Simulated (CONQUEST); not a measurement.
The system is Al.

```
Al
1.0
     2.81246    0.00000    0.00000
     0.00000    4.86685    0.00000
     0.00000    0.00000    4.87132
Al
4
Cartesian
  0.0000 1.2167 3.2475
  1.4062 1.2167 0.8119
  0.0000 3.6501 1.6238
  1.4062 3.6501 4.0594
```

This isn't the form of Al at room conditions, which is fcc.

- Program: CONQUEST 1.3
- Task: single point
- Functional: PBE
- Potentials or basis: PseudoDojo NC PBE, DZP, grid cutoff 120 Ha
- k mesh: 9 × 6 × 6
- Occupations: fermi-dirac, width 0.05 eV
- Spin: no spin polarisation

On this cell: pressure 1.0 GPa; largest force under 0.003 eV/Å; band gap on the k mesh none (metal or under the smearing width).

The same run follows on a disturbed copy (atoms moved at random, drawn with an rms of 0.05 Å):

```
CELL_PARAMETERS angstrom
2.81246 0.00000 0.00000
0.00000 4.86685 0.00000
0.00000 0.00000 4.87132
ATOMIC_POSITIONS crystal
Al 0.48976 0.24540 0.15721
Al 0.98976 0.24540 0.65721
Al 0.00422 0.75318 0.33490
Al 0.50422 0.75318 0.83490
```

**Question.** What changes?

**Answer.** The energy (extrapolated to zero smearing) moves by +2.3 meV/atom; pressure 1.1 GPa; largest force 0.155 eV/Å; band gap on the k mesh none (metal or under the smearing width).

Forces on the atoms (eV/Å):
```
Al   0.028  0.146  0.044
Al   0.028  0.146  0.044
Al  -0.028 -0.146 -0.041
Al  -0.028 -0.146 -0.041
```

Stress tensor (GPa, compression positive):
```
0.66 0.04 0.02
0.04 0.50 0.06
0.02 0.06 2.12
```

Caveats: the box holds several primitive cells, so bands are folded and the points are those of the box's own zone; the basis of atomic orbitals isn't converged, which shifts pressures, moduli and gaps.

Run times: of two timed runs behind this (PBE single point), the shorter took 50 s of wall time and the longer 52 s, on one thread of Intel Xeon 6975P-C (Granite Rapids). Launch command: `Conquest`. The hosts were shared, so the times are rough.
